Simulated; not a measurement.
## RbLuS2: frozen-core PAW against all-electron methods

```
CELL_PARAMETERS angstrom
1.99550 1.15210 7.61267
-1.99550 1.15210 7.61267
0.00000 -2.30420 7.61267
ATOMIC_POSITIONS crystal
Rb 0.00000 0.00000 0.00000
Lu 0.50000 0.50000 0.50000
S 0.23030 0.23030 0.23030
S 0.76970 0.76970 0.76970
```

Atom numbers follow the list: Rb1, Lu2, S3, S4.

Structure: COD 4030790, as refined from experiment and not relaxed.

Spin–orbit coupling is left out, though it moves levels of the heavy atoms by tenths of an eV or more.

All numbers are computed: DFT, PBE, PAW with the program's default frozen-core files, scalar-relativistic; DFT, PBE, all-electron PAW with datasets made for the crystal, scalar-relativistic; DFT, PBE, all-electron LAPW, scalar-relativistic.

For PAW: a Γ-centred 9×9×9 k mesh, Fermi–Dirac smearing of 0.01 eV, cutoff 420 eV, no spin polarisation. The crystal-made all-electron datasets (AE datasets) take a cutoff of 340 eV at this cell. LAPW targets a basis error of 1 meV/atom. The runs share mesh, smearing and spin set-up. Plane-wave (PAW) pressures include the program's estimate of the Pulay term.

Stress and pressure are positive in compression.

No spin–orbit coupling: at heavy atoms the gradients can be off by tens of per cent for that reason.

Levels count from the top of the valence band.

```tsv
quantity	PAW	AE datasets	LAPW
pressure (GPa)	0.43	0.43	0.43
stress xx (GPa)	0.36	0.36	0.36
stress zz (GPa)	0.57	0.57	0.57
force on S3, z (eV/Å)	-0.065	-0.063	-0.064
band gap (eV)	2.303	2.303	2.303
highest filled level at Γ (eV)	0.000	0.000	0.000
lowest empty level at Γ (eV)	3.239	3.239	3.239
highest filled level at S0 (eV)	-1.228	-1.228	-1.228
lowest empty level at S0 (eV)	3.831	3.832	3.832
field gradient Vzz at Rb1 (10²¹ V/m²)	-7.08	-6.97	–
field gradient Vzz at Lu2 (10²¹ V/m²)	4.64	4.82	–
field gradient Vzz at S3 (10²¹ V/m²)	-0.41	-0.40	–
```

PAW's pressure differs from the LAPW value by about 0.01 GPa or less.

Timing: 3 timed runs behind this (inputs of 4 atoms) needed 57 s to 2.5 min of wall time each, on one thread (processor not recorded). Launch command: `dft run input.yaml --threads 1 --pin off --max-ram 3072MiB --backend cpu --events-out ev --progress --plain --runs-dir out`. The program was a development build.
